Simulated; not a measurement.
# CaH₁₂Br₂O₆ — 81Br NMR of the central transition

Cell: a computed structure from the Materials Project (it need not be an observed phase), taken as it stands.

Space group P321 (No. 150); a = 8.1493, c = 4.0754 Å, γ = 120.00°.

```csv
site,Wyckoff,site symmetry,x,y,z
Ca,1a,32.,0.0000,0.0000,0.0000
H2,6g,1,0.0988,0.4227,0.0906
H8,6g,1,0.1101,0.7746,0.5177
Br,2d,3..,0.3333,0.6667,0.4105
O16,3e,.2.,0.6994,0.6994,0.0000
O19,3f,.2.,0.2063,0.2063,0.5000
```

One atom of each set is listed.

Method: Kohn–Sham DFT, r2SCAN, plane waves and PAW, scalar-relativistic, 500 eV cutoff, Γ-centred 3×3×5 k-points, Fermi–Dirac smearing 0.02 eV.

81Br has I = 3/2 and Q = 257.9 mb (Pyykkö 2018); at 7.05 T its Larmor frequency is ν₀ = 81.3 MHz. Only the quadrupole interaction is simulated: positions count from each site's isotropic chemical shift, and shift anisotropy, dipolar and J coupling are left out.

(1) Simulate the second-order pattern (static powder, Gaussian broadening 100 kHz) of site Br (6 H at 2.35–2.42 Å; also 6 O at 3.31–3.38 Å).

Results:

(1) The calculation gives C_Q = -39.5 MHz and η = 0.00, so ν_Q = 19.7 MHz and the centre of gravity lies at -5893 ppm (-479 kHz).

(offset (kHz), height): (-1737.3, 2), (-1616.7, 83), (-1496.0, 100), (-1375.3, 63), (-1254.6, 51), (-1133.9, 44), (-1013.3, 40), (-892.6, 38), (-771.9, 36), (-651.2, 35), (-530.6, 33), (-409.9, 33), (-289.2, 32), (-168.5, 32), (-47.9, 31), (72.8, 26), (193.5, 27), (314.2, 29), (434.8, 31), (555.5, 36), (676.2, 44), (796.9, 71), (917.5, 59), (1038.2, 1)

An axis of threefold or higher order runs through Br, so V_zz lies along it and η is zero.

With ν_Q/ν₀ up to 0.24, terms beyond second order are no longer negligible.

The largest force is 0.6 eV/Å, so the atoms aren't at the calculated equilibrium and relaxing them would move these values.

Run time: the run behind this (21 atoms in its input) took 51 s of wall time on one thread of Arm Neoverse V1. Command: `dft run input.yaml --threads 1 --pin off --max-ram 2560MiB --backend cpu --events-out ev --progress --plain --runs-dir out`. The host was shared, so the time is rough. The program was a development build.
